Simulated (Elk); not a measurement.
# Momentum density of BeS (F-43m)

```
Be S
1.0
     0.00000    2.42500    2.42500
     2.42500    0.00000    2.42500
     2.42500    2.42500    0.00000
Be S
1 1
Direct
  0.00000 0.00000 0.00000
  0.75000 0.75000 0.75000
```

Conventional cell: a = 4.850 Å, b = 4.850 Å, c = 4.850 Å, α = 90.00°, β = 90.00°, γ = 90.00°. Be (atom 1) has 4 S at 2.10 Å as nearest neighbours. S (atom 2) is surrounded by 4 Be at 2.10 Å.

Level of theory, where no other is named: PBEsol, all-electron APW+lo in Elk 11.2.3 with local patches, scalar-relativistic. k mesh 10×10×10, Fermi-Dirac smearing of 0.027 eV, RKmax 7.5. Cell and positions are as listed in the database, not relaxed.

The momentum density of the 8 electrons in bands (cores left out) is summed up to 8 bohr⁻¹ and integrated over planes: J(p) = ∬ ρ(p) d²p⊥, in electrons a cell per bohr⁻¹, impulse approximation, no correlation correction.

**Question.** What are the directional profiles (Cartesian directions)?

**Answer.** 

| p (bohr⁻¹) | J[100] | J[110] | J[111] |
| --- | --- | --- | --- |
| 0.00 | 4.679 | 4.732 | 4.629 |
| 0.25 | 4.528 | 4.497 | 4.442 |
| 0.50 | 3.813 | 3.659 | 3.818 |
| 0.75 | 2.503 | 2.645 | 2.621 |
| 1.00 | 1.224 | 1.334 | 1.283 |
| 1.25 | 0.513 | 0.432 | 0.490 |
| 1.50 | 0.248 | 0.222 | 0.217 |
| 1.75 | 0.140 | 0.144 | 0.125 |
| 2.00 | 0.094 | 0.097 | 0.091 |
| 2.25 | 0.073 | 0.072 | 0.072 |
| 2.50 | 0.061 | 0.061 | 0.058 |
| 2.75 | 0.052 | 0.054 | 0.051 |
| 3.00 | 0.045 | 0.045 | 0.047 |
| 3.25 | 0.038 | 0.037 | 0.043 |
| 3.50 | 0.033 | 0.032 | 0.036 |
| 3.75 | 0.028 | 0.029 | 0.028 |
| 4.00 | 0.023 | 0.024 | 0.021 |

**Question.** How many electrons have |p| along the first direction under 4 bohr⁻¹, and how large is the anisotropy?

**Answer.** Twice the area under J[100] is 7.87 (the cutoff trims the planes, and the coarse grid in p adds an error of a per cent or so) of 8; the rest lies at higher momentum, in the tails that orthogonality to the cores and any tightly bound shells give, or beyond the cutoff. Against J[100], the largest difference is J[110] − J[100] near p = 0.50, -0.154, or -3.3 % of J(0).

Caveats: an audit marked the listed cell as up to 0.3 per cent off later refinements; this read-out of Elk was held against a second program or published values on a few crystals only.

The Elk run behind this (2 atoms in its input, one SCF iteration) took 45 s of wall time on one thread of Arm Neoverse V2. Launch command: `OMP_NUM_THREADS=1 elk`. The host was shared with other jobs.
